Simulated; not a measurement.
**Na₂BeF₄ — coordination and 23Na quadrupole coupling**

Cell: a Materials Project structure (computed, not necessarily an observed phase).

```cif
data_Na2BeF4
_symmetry_space_group_name_H-M 'P2_1/c'
_symmetry_Int_Tables_number 14
_cell_length_a 5.5045
_cell_length_b 7.9140
_cell_length_c 8.7309
_cell_angle_alpha 90.000
_cell_angle_beta 118.389
_cell_angle_gamma 90.000
loop_
_atom_site_label
_atom_site_type_symbol
_atom_site_symmetry_multiplicity
_atom_site_Wyckoff_symbol
_atom_site_fract_x
_atom_site_fract_y
_atom_site_fract_z
Na1 Na 4 e 0.5858 0.3429 0.3726
Na5 Na 4 e 0.8532 0.4863 0.1332
Be Be 4 e 0.2456 0.3046 0.5374
F13 F 4 e 0.5134 0.8184 0.4324
F17 F 4 e 0.7880 0.9356 0.1032
F21 F 4 e 0.6737 0.8943 0.7891
F25 F 4 e 0.0193 0.6949 0.0222
```

One atom of each set is listed.

Computed with an electronic-structure code: DFT, r2SCAN, plane waves and PAW, scalar-relativistic, 500 eV cutoff, Γ-centred 5×3×3 k-points, Fermi–Dirac smearing 0.02 eV.

Q(23Na) = 104.0 mb.

(1) Order the Na environments from the weakest to the strongest quadrupole coupling.
A. Na5: 6 F at 2.24–2.42 Å
B. Na1: 7 F at 2.25–2.50 Å

Answers

(1) A (1.33 MHz, η = 0.90), B (1.59 MHz, η = 0.61).

Like point charges on the first shell alone (each adding as 1/d³) would give the same order.

The run behind this (28 atoms in its input) took 55 s (wall time) on one thread of Intel Xeon 6975P-C (Granite Rapids). Launch command: `dft run input.yaml --threads 1 --pin off --max-ram 2560MiB --backend cpu --events-out ev --progress --plain --runs-dir out`. The host was shared, so the time is rough. The program was a development build.
